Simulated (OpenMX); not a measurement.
Here is an OpenMX 3.8.5 calculation.

Contents of BeSe.dat:

```
System.CurrrentDirectory             ./
System.Name                          BeSe
DATA.PATH                            ./DFT_DATA13
level.of.stdout                      1
level.of.fileout                     1
Species.Number                       2
<Definition.of.Atomic.Species
  Se  Se7.0-s3p2d2           Se_PBE13
  Be  Be7.0-s2p2             Be_PBE13
Definition.of.Atomic.Species>

Atoms.Number                         2
Atoms.SpeciesAndCoordinates.Unit     FRAC
<Atoms.SpeciesAndCoordinates
    1  Se    0.7471330000    0.7640250000    0.7361420000   3.000  3.000
    2  Be    0.0007970000   -0.0062730000   -0.0013930000   1.000  1.000
Atoms.SpeciesAndCoordinates>

Atoms.UnitVectors.Unit               Ang
<Atoms.UnitVectors
     0.0000000000    2.5350000000    2.5350000000
     2.5350000000    0.0000000000    2.5350000000
     2.5350000000    2.5350000000    0.0000000000
Atoms.UnitVectors>

scf.XcType                           GGA-PBE
scf.SpinPolarization                 off
scf.ElectronicTemperature            580.226
scf.energycutoff                     300.0
scf.maxIter                          100
scf.EigenvalueSolver                 band
scf.Kgrid                            9 9 9
scf.Mixing.Type                      rmm-diisk
scf.Init.Mixing.Weight               0.05
scf.Min.Mixing.Weight                0.001
scf.Max.Mixing.Weight                0.3
scf.Mixing.History                   25
scf.Mixing.StartPulay                8
scf.criterion                        1.0e-8
scf.stress.tensor                    on
MD.Type                              nomd
```

Potentials or basis: OpenMX 2013 PBE set, Se7.0-s3p2d2, Be7.0-s2p2, grid cutoff 300 Ry.

Run with:

```console
$ openmx BeSe.dat -nt 1 > BeSe.std
```

Q: What does it give for the Mulliken charges?

A: Se -0.35; Be +0.35 e.

Q: Estimate the largest force.

A: 0.549 eV/Å.

Q: Estimate the pressure.

A: 5.6 GPa.

Forces on the atoms (eV/Å):
```
Se  -0.140  0.367 -0.383
Be   0.140 -0.366  0.383
```

Caveat: an odd mesh through Γ misses points on the zone boundary, where band edges often lie; the basis of atomic orbitals isn't converged, which shifts pressures, moduli and gaps.

The PBE single point behind this (2 atoms in its input) needed 48 s (wall time) on one thread of Arm Neoverse V1. The host was shared, so the time is rough.
